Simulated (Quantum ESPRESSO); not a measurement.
CaSi2:

```xyz
3
Lattice="3.8500 0.0000 0.0000 -1.9250 3.3342 0.0000 0.0000 0.0000 5.2000" Properties=species:S:1:pos:R:3 pbc="T T T"
Ca    0.0000    0.0000    0.0000
Si    1.9250    1.1114    3.1200
Si    0.0000    2.2228    2.0800
```

Measurements of this composition are mostly on another form, of space group No. 166.

```yaml
Program: Quantum ESPRESSO 7.5
Task: single point
Functional: PBE
Potentials_or_basis: SSSP 1.3 efficiency PBE
Cutoff: 748 eV
Density_cutoff: 5987 eV
k_mesh: 8 × 8 × 5
Occupations: fermi-dirac, width 0.05 eV
Spin: no spin polarisation
```

On this cell: pressure -1.3 GPa; largest force 0.857 eV/Å; band gap on the k mesh none (metal or under the smearing width).

The same run follows on a disturbed copy (atoms moved at random, drawn with an rms of 0.05 Å):

```
CELL_PARAMETERS angstrom
3.85000 0.00000 0.00000
-1.92500 3.33420 0.00000
0.00000 0.00000 5.20000
ATOMIC_POSITIONS crystal
Ca 0.99296 0.99905 0.99563
Si 0.67185 0.35331 0.60128
Si 0.33865 0.66323 0.39465
```

Q: What changes?

A: The energy (extrapolated to zero smearing) moves by +21.8 meV/atom; pressure -1.2 GPa; largest force 1.252 eV/Å; band gap on the k mesh none (metal or under the smearing width).

Forces on the atoms (eV/Å):
```
Ca   0.068  0.090  0.040
Si   0.342 -0.588 -1.051
Si  -0.410  0.498  1.011
```

Stress tensor (GPa, compression positive):
```
 0.46 -0.17  0.55
-0.17  0.13 -0.64
 0.55 -0.64 -4.09
```

Cost: of two timed runs behind this (PBE single point; inputs of 3 atoms), the shorter took 41 s of wall time and the longer 2.3 min, on one thread of Arm Neoverse V1. Launch command: `OMP_NUM_THREADS=1 pw.x -in pw.in > pw.out`. The hosts were shared, so the times are rough.
